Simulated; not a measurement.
# LaTe: energy against volume and a worked fit

It takes space group Fm-3m (No. 225, cubic). Conventional cell: a = 6.436 Å, b = 6.436 Å, c = 6.436 Å, α = 90.00°, β = 90.00°, γ = 90.00°. La (site symmetry m-3m) has 6 Te at 3.22 Å as nearest neighbours. Te (site symmetry m-3m) has 6 La at 3.22 Å as nearest neighbours.

The cell was scaled at fixed shape and fractions and run with an electronic-structure code, all-electron LAPW, scalar-relativistic; PBEsol, k mesh 7 × 7 × 7 on the cell of 2 atoms, fermi-dirac occupations of 0.05 eV, no spin polarisation, no spin-orbit coupling. Energies are those that the program minimises, any entropy of the smearing included. For a metal such a mesh isn't converged to the digits shown.

```csv
V (Å³/atom),energy over the lowest row (meV/atom)
31.3246,11.25
31.9911,?
32.6576,0.00
33.3241,2.53
33.9906,9.74
34.6570,21.11
35.3235,36.21
```

Question: Fit the third-order Birch-Murnaghan form, give V0, B0 and B′, and predict the energy left open.

Answer: With y = (V0/V)^(2/3), E = E0 + (9 V0 B0/16) [(y - 1)³ B′ + (y - 1)² (6 - 4y)]. Least squares through the rows shown give V0 = 32.6553 Å³/atom, E0 = 0.00 meV, B0 = 61.56 GPa (1 eV/Å³ = 160.218 GPa) and B′ = 4.56, with a largest miss of 0.00 meV. At V = 31.9911 the form with these constants gives 2.70 meV; the run gave 2.70 meV an atom.

The PBEsol equation of state behind this (2 atoms in its input) took 29 s of wall time on 2 threads of Arm Neoverse V2. The host was shared with other jobs. The program was a development build.
